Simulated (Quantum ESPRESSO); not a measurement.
# MgO2 (Pa-3) in Quantum ESPRESSO: reference runs

How does MgO2 come out in PBE? The cell is run as given and disturbed.

Program: Quantum ESPRESSO 7.5. These are calculated values, not measurements. Logs are shortened: lines on timing, memory, paths and dates and some standing lists are left out, and cuts for length are marked.

## 1. The crystal as given

The structure is cubic, space group Pa-3 (No. 205). Conventional cell: a = 4.829 Å, b = 4.829 Å, c = 4.829 Å, α = 90.00°, β = 90.00°, γ = 90.00°. Around Mg (site symmetry -3) lie 6 O at 2.07 Å. Around O (site symmetry 3) lie 1 O at 1.50 Å.

The cell is a database's computed one.

## 2. Single point, PBE

Input file pw.in:

```
&CONTROL
  calculation = 'scf'
  prefix = 'pwscf'
  outdir = './tmp'
  pseudo_dir = './pseudo'
  tprnfor = .true.
  tstress = .true.
  disk_io = 'nowf'
/
&SYSTEM
  ibrav = 0
  nat = 12
  ntyp = 2
  ecutwfc = 55
  ecutrho = 440
  nbnd = 38
  occupations = 'smearing'
  smearing = 'fd'
  degauss = 0.00367493
/
&ELECTRONS
  conv_thr = 2.4d-09
  electron_maxstep = 120
  mixing_beta = 0.5
/
ATOMIC_SPECIES
Mg    24.3050 Mg.pbe-n-kjpaw_psl.0.3.0.UPF
O     15.9990 O.pbe-n-kjpaw_psl.0.1.UPF
CELL_PARAMETERS angstrom
   4.8286124700    0.0000000000    0.0000000000
   0.0000000000    4.8286124700    0.0000000000
   0.0000000000    0.0000000000    4.8286124700
ATOMIC_POSITIONS crystal
Mg     0.0000000000    0.0000000000    0.0000000000
Mg     0.5000000000    0.0000000000    0.5000000000
Mg     0.5000000000    0.5000000000    0.0000000000
Mg     0.0000000000    0.5000000000    0.5000000000
O      0.5894244400    0.9105755600    0.0894244400
O      0.9105755600    0.0894244400    0.5894244400
O      0.0894244400    0.5894244400    0.9105755600
O      0.4105755600    0.4105755600    0.4105755600
O      0.5894244400    0.5894244400    0.5894244400
O      0.9105755600    0.4105755600    0.0894244400
O      0.0894244400    0.9105755600    0.4105755600
O      0.4105755600    0.0894244400    0.9105755600
K_POINTS automatic
6 6 6 0 0 0
```

Potentials or basis: SSSP 1.3 efficiency PBE.

Launch:

```console
> OMP_NUM_THREADS=1 mpirun -n 2 pw.x -nk 2 -in pw.in > pw.out
```

pw.out:

```text
This program is part of the open-source Quantum ESPRESSO suite
     for quantum simulation of materials; please cite
         "P. Giannozzi et al., J. Phys.:Condens. Matter 21 395502 (2009);
         "P. Giannozzi et al., J. Phys.:Condens. Matter 29 465901 (2017);
         "P. Giannozzi et al., J. Chem. Phys. 152 154105 (2020);
     in publications or presentations arising from this work. More details at

     file Mg.pbe-n-kjpaw_psl.0.3.0.UPF: wavefunction(s)  3S renormalized
     file O.pbe-n-kjpaw_psl.0.1.UPF: wavefunction(s)  2P renormalized
     Message from routine setup:
     using ibrav=0 with symmetry is DISCOURAGED, use correct ibrav instead

     K-points division:     npool     =       2
     Subspace diagonalization in iterative solution of the eigenvalue problem:
     a serial algorithm will be used

     G-vector sticks info
     --------------------
     sticks:   dense  smooth     PW     G-vecs:    dense   smooth      PW
     Sum        2917    1457    421               118265    41851    6619

     Using Slab Decomposition

     bravais-lattice index     =            0
     lattice parameter (alat)  =       9.1248  a.u.
     unit-cell volume          =     759.7377 (a.u.)^3
     number of atoms/cell      =           12
     number of atomic types    =            2
     number of electrons       =        56.00
     number of Kohn-Sham states=           38
     kinetic-energy cutoff     =      55.0000  Ry
     charge density cutoff     =     440.0000  Ry
     scf convergence threshold =      2.4E-09
     mixing beta               =       0.5000
     number of iterations used =            8  plain     mixing
     Exchange-correlation= SLA  PW   PBX  PBC
                           (   1   4   3   4   0   0   0)

     celldm(1)=   9.124755  celldm(2)=   0.000000  celldm(3)=   0.000000
     celldm(4)=   0.000000  celldm(5)=   0.000000  celldm(6)=   0.000000

     crystal axes: (cart. coord. in units of alat)
               a(1) = (   1.000000   0.000000   0.000000 )
               a(2) = (   0.000000   1.000000   0.000000 )
               a(3) = (   0.000000   0.000000   1.000000 )

     reciprocal axes: (cart. coord. in units 2 pi/alat)
               b(1) = (  1.000000  0.000000  0.000000 )
               b(2) = (  0.000000  1.000000  0.000000 )
               b(3) = (  0.000000  0.000000  1.000000 )

     PseudoPot. # 1 for Mg read from file:
     Mg.pbe-n-kjpaw_psl.0.3.0.UPF
     Pseudo is Projector augmented-wave + core cor, Zval =  2.0
     Generated using "atomic" code by A. Dal Corso  v.5.0.99 svn rev. 10869
     Shape of augmentation charge: PSQ
     Using radial grid of 1129 points,  4 beta functions with:
                l(1) =   0
                l(2) =   0
                l(3) =   1
                l(4) =   1
     Q(r) pseudized with 0 coefficients

     PseudoPot. # 2 for O  read from file:
     O.pbe-n-kjpaw_psl.0.1.UPF
     Pseudo is Projector augmented-wave + core cor, Zval =  6.0
     Generated using "atomic" code by A. Dal Corso  v.5.0.99 svn rev. 10869
     Shape of augmentation charge: BESSEL
     Using radial grid of 1095 points,  4 beta functions with:
                l(1) =   0
                l(2) =   0
                l(3) =   1
                l(4) =   1
     Q(r) pseudized with 0 coefficients

     atomic species   valence    mass     pseudopotential
     Mg                2.00    24.30500     Mg( 1.00)
     O                 6.00    15.99900     O ( 1.00)

     24 Sym. Ops., with inversion, found (18 have fractional translation)

   Cartesian axes

     site n.     atom                  positions (alat units)
         1        Mg     tau(   1) = (   0.0000000   0.0000000   0.0000000  )
         2        Mg     tau(   2) = (   0.5000000   0.0000000   0.5000000  )
         3        Mg     tau(   3) = (   0.5000000   0.5000000   0.0000000  )
         4        Mg     tau(   4) = (   0.0000000   0.5000000   0.5000000  )
         5        O      tau(   5) = (   0.5894244   0.9105756   0.0894244  )
         6        O      tau(   6) = (   0.9105756   0.0894244   0.5894244  )
         7        O      tau(   7) = (   0.0894244   0.5894244   0.9105756  )
         8        O      tau(   8) = (   0.4105756   0.4105756   0.4105756  )
         9        O      tau(   9) = (   0.5894244   0.5894244   0.5894244  )
        10        O      tau(  10) = (   0.9105756   0.4105756   0.0894244  )
        11        O      tau(  11) = (   0.0894244   0.9105756   0.4105756  )
        12        O      tau(  12) = (   0.4105756   0.0894244   0.9105756  )

     number of k points=    24  Fermi-Dirac smearing, width (Ry)=  0.0037
                       cart. coord. in units 2pi/alat
        k(    1) = (   0.0000000   0.0000000   0.0000000), wk =   0.0092593
        k(    2) = (   0.0000000   0.0000000   0.1666667), wk =   0.0555556
        k(    3) = (   0.0000000   0.0000000   0.3333333), wk =   0.0555556
        k(    4) = (   0.0000000   0.0000000  -0.5000000), wk =   0.0277778
        k(    5) = (   0.0000000   0.1666667   0.1666667), wk =   0.1111111
        k(    6) = (   0.0000000   0.1666667   0.3333333), wk =   0.1111111
[... 16 lines left out ...]
        k(   23) = (   0.0000000  -0.5000000   0.3333333), wk =   0.0555556
        k(   24) = (  -0.1666667  -0.5000000   0.3333333), wk =   0.1111111

     Dense  grid:   118265 G-vectors     FFT dimensions: (  64,  64,  64)

     Smooth grid:    41851 G-vectors     FFT dimensions: (  48,  48,  48)

     Initial potential from superposition of free atoms

     starting charge      55.9963, renormalised to      56.0000
     Starting wfcs are   48 randomized atomic wfcs
     Checking if some PAW data can be deallocated...

     Self-consistent Calculation

     iteration #  1     ecut=    55.00 Ry     beta= 0.50
     Davidson diagonalization with overlap
     ethr =  1.00E-02,  avg # of iterations =  2.9

     total energy              =    -467.89004157 Ry
     estimated scf accuracy    <       1.19244624 Ry

     iteration #  2     ecut=    55.00 Ry     beta= 0.50
     Davidson diagonalization with overlap
     ethr =  2.13E-03,  avg # of iterations =  2.0
[... 11 lines left out ...]
     iteration #  4     ecut=    55.00 Ry     beta= 0.50
     Davidson diagonalization with overlap
     ethr =  3.20E-05,  avg # of iterations =  5.2

     total energy              =    -468.13696101 Ry
     estimated scf accuracy    <       0.00087812 Ry

     iteration #  5     ecut=    55.00 Ry     beta= 0.50
     Davidson diagonalization with overlap
     c_bands:  1 eigenvalues not converged
     ethr =  1.57E-06,  avg # of iterations = 10.9

     total energy              =    -468.13866709 Ry
     estimated scf accuracy    <       0.00004351 Ry

     iteration #  6     ecut=    55.00 Ry     beta= 0.50
     Davidson diagonalization with overlap
     ethr =  7.77E-08,  avg # of iterations =  5.1

     total energy              =    -468.13870623 Ry
     estimated scf accuracy    <       0.00000876 Ry
[... 12 lines left out ...]
     total energy              =    -468.13870853 Ry
     estimated scf accuracy    <       0.00000020 Ry

     iteration #  9     ecut=    55.00 Ry     beta= 0.50
     Davidson diagonalization with overlap
     ethr =  2.56E-10,  avg # of iterations =  2.0

     End of self-consistent calculation

          k = 0.0000 0.0000 0.0000 (  5185 PWs)   bands (ev):

   -15.7325 -14.9140 -14.9140 -14.9140  -9.3512  -9.3512  -9.3512  -8.9228
    -0.4737  -0.0995  -0.0995  -0.0995   0.2588   0.2588   0.2588   1.1699
     1.1699   2.1802   2.1802   2.1802   3.4611   3.4611   3.4611   4.9157
     4.9157   4.9157   5.4046   5.4046   9.9840   9.9963   9.9963   9.9963
    11.9753  16.4046  16.4046  16.4046  17.1763  17.1764

          k = 0.0000 0.0000 0.1667 (  5205 PWs)   bands (ev):
[... 137 lines left out ...]
   -15.0791 -15.0791 -15.0791 -15.0791  -9.3610  -9.3610  -9.3610  -9.3610
    -0.4257  -0.4257  -0.4257  -0.4257   0.3968   0.3968   0.3968   0.3968
     2.0301   2.0301   2.0301   2.0301   4.6988   4.6988   4.6988   4.6988
     4.8491   4.8491   4.8491   4.8491   9.8556   9.8556   9.8556   9.8556
    14.9564  14.9564  14.9564  14.9564  16.9396  16.9396

          k =-0.5000-0.5000-0.5000 (  5232 PWs)   bands (ev):

   -15.0723 -15.0723 -15.0723 -15.0723  -9.3813  -9.3813  -9.3813  -9.3813
    -0.1047  -0.1047  -0.1047  -0.1047   0.0188   0.0188   0.0188   0.0188
     2.1158   2.1158   2.1158   2.1158   4.6727   4.6727   4.6727   4.6727
     4.8440   4.8440   4.8440   4.8440   9.9262   9.9262   9.9262   9.9262
    14.9451  14.9451  14.9451  14.9451  16.7898  16.7898

          k = 0.0000 0.3333 0.1667 (  5237 PWs)   bands (ev):

   -15.4919 -15.1060 -14.9407 -14.9095  -9.3477  -9.3374  -9.2760  -9.0885
    -0.9413  -0.8019  -0.3903  -0.2974   0.6621   0.8108   0.8202   1.1448
     1.2741   1.7495   1.8811   2.0506   4.0727   4.2616   4.2769   4.8312
     4.8430   5.0470   5.1062   5.2869   9.4116   9.6311   9.8741   9.8868
    13.4244  15.2412  16.0319  16.3265  16.9110  17.3277

          k = 0.0000-0.5000 0.1667 (  5244 PWs)   bands (ev):

   -15.3004 -15.3004 -14.9201 -14.9201  -9.3418  -9.3418  -9.1930  -9.1930
    -0.9625  -0.9625  -0.3790  -0.3790   0.7723   0.7723   1.0126   1.0126
     1.5072   1.5072   1.9533   1.9533   4.4329   4.4329   4.6448   4.6448
     4.7455   4.7455   5.2193   5.2193   9.4464   9.4464   9.8463   9.8463
    14.3154  14.3154  16.0789  16.0789  17.1472  17.1473

          k = 0.0000-0.5000 0.3333 (  5234 PWs)   bands (ev):

   -15.2133 -15.2133 -14.9927 -14.9927  -9.3337  -9.3337  -9.2444  -9.2444
    -0.9455  -0.9455  -0.5130  -0.5130   0.8215   0.8215   1.2494   1.2494
     1.3269   1.3269   1.9262   1.9262   4.5128   4.5128   4.7978   4.7978
     4.8546   4.8546   5.0340   5.0340   9.5102   9.5102   9.7759   9.7759
    14.5487  14.5487  15.6761  15.6761  17.1466  17.1467

          k =-0.1667-0.5000 0.3333 (  5222 PWs)   bands (ev):

   -15.1929 -15.1929 -15.0013 -15.0013  -9.3457  -9.3457  -9.2685  -9.2685
    -0.8899  -0.8899  -0.4046  -0.4046   0.5107   0.5107   1.1600   1.1600
     1.5346   1.5346   1.9899   1.9899   4.5406   4.5406   4.7592   4.7592
     4.8817   4.8817   4.9894   4.9894   9.5699   9.5699   9.8246   9.8246
    14.5726  14.5726  15.5637  15.5637  16.9876  16.9876

     the Fermi energy is     7.3634 ev

!    total energy              =    -468.13870857 Ry
     total all-electron energy =     -2807.130683 Ry
     estimated scf accuracy    <          2.2E-09 Ry
     smearing contrib. (-TS)   =       0.00000000 Ry
     internal energy E=F+TS    =    -468.13870857 Ry

     The total energy is F=E-TS. E is the sum of the following terms:
     one-electron contribution =     -87.50119280 Ry
     hartree contribution      =      80.55998907 Ry
     xc contribution           =     -66.51439502 Ry
     ewald contribution        =    -193.34467711 Ry
     one-center paw contrib.   =    -201.33843272 Ry

     convergence has been achieved in   9 iterations

     Forces acting on atoms (cartesian axes, Ry/au):

     atom    1 type  1   force =     0.00000000    0.00000000    0.00000000
     atom    2 type  1   force =     0.00000000    0.00000000    0.00000000
     atom    3 type  1   force =    -0.00000000    0.00000000    0.00000000
     atom    4 type  1   force =    -0.00000000    0.00000000   -0.00000000
     atom    5 type  2   force =    -0.00070266    0.00070266   -0.00070266
     atom    6 type  2   force =     0.00070266   -0.00070266   -0.00070266
     atom    7 type  2   force =    -0.00070266   -0.00070266    0.00070266
     atom    8 type  2   force =     0.00070266    0.00070266    0.00070266
     atom    9 type  2   force =    -0.00070266   -0.00070266   -0.00070266
     atom   10 type  2   force =     0.00070266    0.00070266   -0.00070266
     atom   11 type  2   force =    -0.00070266    0.00070266    0.00070266
     atom   12 type  2   force =     0.00070266   -0.00070266    0.00070266

     Total force =     0.003442     Total SCF correction =     0.000021

     Computing stress (Cartesian axis) and pressure

          total   stress  (Ry/bohr**3)                   (kbar)     P=       51.43
   0.00034958   0.00000000   0.00000000           51.43        0.00        0.00
   0.00000000   0.00034958   0.00000000            0.00       51.43        0.00
   0.00000000   0.00000000   0.00034958            0.00        0.00       51.43

=------------------------------------------------------------------------------=
   JOB DONE.
=------------------------------------------------------------------------------=
```

Wall time 48 s (2 MPI ranks of Arm Neoverse V2, shared host); peak memory 0.38 GiB.

Results:

```yaml
Free_energy: -6369.3516 eV
Pressure: 5.1 GPa
Largest_force: 0.031 eV/Å
Band_gap_on_the_k_mesh: 3.97 eV, indirect (least direct gap 4.09 eV)
```

Forces on the atoms (eV/Å):
```
Mg   0.000  0.000  0.000
Mg   0.000  0.000  0.000
Mg   0.000  0.000  0.000
Mg   0.000  0.000  0.000
O   -0.018  0.018 -0.018
O    0.018 -0.018 -0.018
O   -0.018 -0.018  0.018
O    0.018  0.018  0.018
O   -0.018 -0.018 -0.018
O    0.018  0.018 -0.018
O   -0.018  0.018  0.018
O    0.018 -0.018  0.018
```

A k mesh can miss the band edges.

## 3. Single point, PBE (atoms moved at random, drawn with an rms of 0.05 Å)

Input file pw.in:

```
&CONTROL
  calculation = 'scf'
  prefix = 'pwscf'
  outdir = './tmp'
  pseudo_dir = './pseudo'
  tprnfor = .true.
  tstress = .true.
  disk_io = 'nowf'
/
&SYSTEM
  ibrav = 0
  nat = 12
  ntyp = 2
  ecutwfc = 55
  ecutrho = 440
  nbnd = 38
  occupations = 'smearing'
  smearing = 'fd'
  degauss = 0.00367493
/
&ELECTRONS
  conv_thr = 2.4d-09
  electron_maxstep = 120
  mixing_beta = 0.5
/
ATOMIC_SPECIES
Mg    24.3050 Mg.pbe-n-kjpaw_psl.0.3.0.UPF
O     15.9990 O.pbe-n-kjpaw_psl.0.1.UPF
CELL_PARAMETERS angstrom
   4.8286124700    0.0000000000    0.0000000000
   0.0000000000    4.8286124700    0.0000000000
   0.0000000000    0.0000000000    4.8286124700
ATOMIC_POSITIONS crystal
Mg    -0.0045910000   -0.0091030000   -0.0088880000
Mg     0.4975780000   -0.0094520000    0.4992140000
Mg     0.4972360000    0.4924240000   -0.0035390000
Mg     0.0046730000    0.5035400000    0.4973840000
O      0.5932840000    0.9026510000    0.0816890000
O      0.9043630000    0.0884660000    0.5871860000
O      0.0911030000    0.5874900000    0.9150870000
O      0.4253520000    0.4109480000    0.3984520000
O      0.5865260000    0.5949910000    0.5978840000
O      0.9083240000    0.4235650000    0.0981600000
O      0.0911880000    0.9024110000    0.4180610000
O      0.4128270000    0.0845860000    0.9065980000
K_POINTS automatic
6 6 6 0 0 0
```

Potentials or basis: SSSP 1.3 efficiency PBE.

Launch:

```console
> OMP_NUM_THREADS=1 mpirun -n 2 pw.x -nk 2 -in pw.in > pw.out
```

Wall time 4.1 min (2 MPI ranks of Arm Neoverse V2, shared host); peak memory 0.64 GiB.

Results (log left out):

- Free energy: -6369.1657 eV
- Pressure: 5.5 GPa
- Largest force: 1.057 eV/Å
- Band gap on the k mesh: 3.64 eV, indirect (least direct gap 3.74 eV)

Forces on the atoms (eV/Å):
```
Mg   0.224  0.450  0.435
Mg   0.116  0.430 -0.280
Mg   0.200  0.144 -0.021
Mg  -0.115 -0.418  0.332
O   -0.299  0.195  0.146
O    0.501 -0.084 -0.132
O    0.139  0.041 -0.400
O   -0.344  0.086  0.995
O    0.075 -0.756 -0.724
O   -0.028 -0.827 -0.256
O   -0.314  0.714 -0.289
O   -0.156  0.026  0.194
```

Stress tensor (GPa, compression positive):
```
 5.16  1.20 -0.25
 1.20  5.61 -1.74
-0.25 -1.74  5.70
```

Levels at points of the mesh, in eV from the valence-band top:
```
              k point  band 24  band 25  band 26  band 27  band 28  band 29  band 30  band 31  band 32  band 33
   (0.00, 0.00, 0.00)    -0.62    -0.52    -0.46    -0.04     0.00     4.17     4.27     4.53     4.90     6.52
  (0.00, 0.00, -0.50)    -0.85    -0.82    -0.67    -0.24    -0.05     3.69     4.05     4.10     4.65     8.73
 (0.00, -0.50, -0.50)    -0.64    -0.60    -0.53    -0.48    -0.38     3.87     3.92     4.18     4.53     9.28
(-0.50, -0.50, -0.50)    -0.72    -0.60    -0.57    -0.53    -0.49     4.11     4.21     4.46     4.83     9.33
  (-0.50, 0.00, 0.00)    -0.86    -0.74    -0.67    -0.18    -0.12     3.80     3.86     4.27     4.61     8.57
  (0.00, -0.50, 0.00)    -0.88    -0.76    -0.62    -0.20    -0.09     3.77     3.83     4.29     4.64     8.63
  (-0.50, 0.00, 0.50)    -0.61    -0.58    -0.52    -0.47    -0.42     3.85     3.91     4.17     4.56     9.33
  (-0.50, 0.50, 0.00)    -0.64    -0.62    -0.51    -0.50    -0.37     3.81     3.95     4.17     4.55     9.22
```

A k mesh can miss the band edges.
